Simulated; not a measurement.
## A plane-wave run on RbYbO2

input.yaml

```yaml
crystal:
  lattice:
    - [1.72705, 2.991331, 0.0]
    - [-1.72705, 2.991331, 0.0]
    - [0.0, -1.994221, 6.49627]
  atoms:
    - { symbol: Rb, position: [0.0, 0.0, 0.0] }
    - { symbol: O, position: [0.223, 0.223, 0.669] }
    - { symbol: O, position: [0.777, 0.777, 0.331] }
    - { symbol: Yb, position: [0.5, 0.5, 0.5] }
kpoints:
  mp_grid: { grid: [6, 6, 6], shift: [0, 0, 0] }
  band_path:
    path:
      - [0.0, 0.0, 0.0]
      - [0.0, 0.0, 0.5]
      - [0.31762724, -0.31762724, 0.5]
      - [0.31762724, -0.36474552, 0.18237276]
      - [0.5, 0.0, 0.0]
      - [0.0, 0.0, 0.0]
      - [0.34118638, -0.34118638, 0.0]
      - [0.31762724, -0.34118638, 0.34118638]
      - [0.0, -0.5, 0.5]
      - [0.0, 0.0, 0.0]
    npoints: 6
magnetization:
  spin_polarized: false
scf:
  occupations: { method: fermi_dirac }
  lower_state_search: "off"
  max_iter: 200
hamiltonian:
  pseudopotentials: { kind: paw }
  xc: lda
basis:
  ecutwfc: 420
  fft_grid_basis: typed
output:
  forces: true
  stress: true
  eigenvalues: true
  bader: true
  populations: true
  elf: true
  write_potential: true
  volumetric_format: npy
  dos:
    e_range: [-12, 8]
    de: 0.05
    projected: { site_lists: { O: [O], Rb: [Rb], Yb: [Yb] } }
checkpoint:
  read: saved_state
```

The run starts from an earlier solution of this cell. 

Output (shortened):

```
Warning: crystal.lattice misses the space group found at crystal.symmetry.tolerance 1.0e-5 in a digit that the deck types, which is why this is a warning: making the lattice exact moves one of its numbers by a whole unit of that number's last typed decimal, or more. The operation that it misses by the most changes a squared length by the fraction 4.26e-6.
Yb: projections on atomic orbitals take those of the free atom [Kr 4d10] 4f14 5s2 5p6 5d0 6s2, of charge +0.00 (hamiltonian.pseudopotentials.projection_atoms); the dataset's partial waves leave at most 1.5e-4 of an orbital's norm unspanned inside its sphere
Pseudopotentials: kind: paw
Pseudopotential: Rb, paw, valence charge 9, recommended cutoff 420 eV (normal), Rb.paw
Pseudopotential: O, paw, valence charge 6, recommended cutoff 420 eV (normal), O.paw
Pseudopotential: Yb, paw, valence charge 24, recommended cutoff 420 eV (normal), Yb.paw
Functional definition: SPW92
  exchange = slater_x
  correlation = pw_c
Crystal: 4 atoms, lattice volume = 67.122 Å³
Basis set: ecut = 420 eV, 1287 PW (Γ)
Bands: 27, of which v1, the nominal top of the filled ones, is band 23 counted from 1 (22 counted from 0)
Symmetry: 12 space group operations
Space group: R-3m (ITA 166), of the structure as read, at distance tolerance 4.1e-5 Å
k-points: 32 of 216
Initial density: read from a saved state, or passed on in memory by an earlier SCF of this step, an earlier step, the calling program or the single point that the run made first
Functional: x = slater, c = lda
SCF iter   1: F=—  Δρ=1.77e-3  dr2=2.02e-3
SCF iter   2: F=—  Δρ=1.26e-3  dr2=7.02e-4
SCF iter   3: F=—  Δρ=3.95e-4  dr2=3.98e-5
SCF iter   4: F=—  Δρ=3.81e-4  dr2=8.22e-5
SCF iter   5: F=—  Δρ=5.08e-4  dr2=1.71e-4
SCF iter   6: F=—  Δρ=3.37e-4  dr2=7.72e-5
SCF iter   7: F=—  Δρ=1.87e-4  dr2=1.70e-5
SCF iter   8: F=—  Δρ=4.12e-5  dr2=5.61e-7
SCF iter   9: F=—  Δρ=2.02e-5  dr2=2.53e-7
SCF iter  10: F=-17846.7841 eV  Δρ=3.86e-6  dr2=5.74e-9
Free energy (F): -17846.7841 eV
Harris-Foulkes:  -17846.7841 eV  (|F-HF|=2.03e-9)
Internal energy: -17846.5496 eV  (E = F + TS)
E sigma→0 (E₀):  -17846.6668 eV
Entropy (-TS):   -0.2345 eV (-58.614 meV/atom)
Fermi energy:    9.6650 eV
--- Per-component energies (eV) ---
  E_band       = -17.2791
  E_kinetic    = 911.0826
  E_local      = -8529.2955  (includes V_loc(G=0)·N_el)
  E_nonlocal   = 798.0883
  E_hartree    = 3653.2423
  E_xc         = -444.9704
  E_vxc        = -537.5470  (∫ρ·V_xc dr)
  E_paw        = -9915.0752  (= ΣΔE_a)
  E_vpaw       = 33.9007  (= ΣTr[D̂ρ^β])
  E_aug_tail   = 0.0049  (compensation charges beyond the density's cutoff)
  E_ewald      = -4322.2754
  E_core_change = 2.6489  (= ΣΔE_core)
  E_smearing   = -0.2345  (= −TS)
--- Forces (eV/Å), atoms counted from 1 ---
  atom   1  Rb     0.0000     0.0000     0.0000
  atom   2  O      0.0000     0.0000     0.2008
  atom   3  O      0.0000     0.0000    -0.2008
  atom   4  Yb     0.0000     0.0000     0.0000
--- Stress (GPa, compression-positive) ---
       -6.2812       0.0000       0.0000
        0.0000      -6.2812       0.0000
        0.0000       0.0000      -5.1652
  P = ⅓ Tr σ = -5.9092 GPa (-59.092 kbar)
--- Bader charges: 4 sites ---
  site symbol  charge [e]  shift [e]
     0     Rb      0.7686     0.0000
     1      O     -1.3322     0.0004
     2      O     -1.3322     0.0004
     3     Yb      1.8958     0.0009
```

Origin: a database entry at a rescaled volume. Caveats: no spin polarisation, so a magnetic state may lie lower; the k mesh is coarse if the cell is a metal; f levels without a U or exact exchange are poorly placed.

The run behind this (4 atoms in its input) took 42 s on one thread (processor not recorded). The program was a development build.
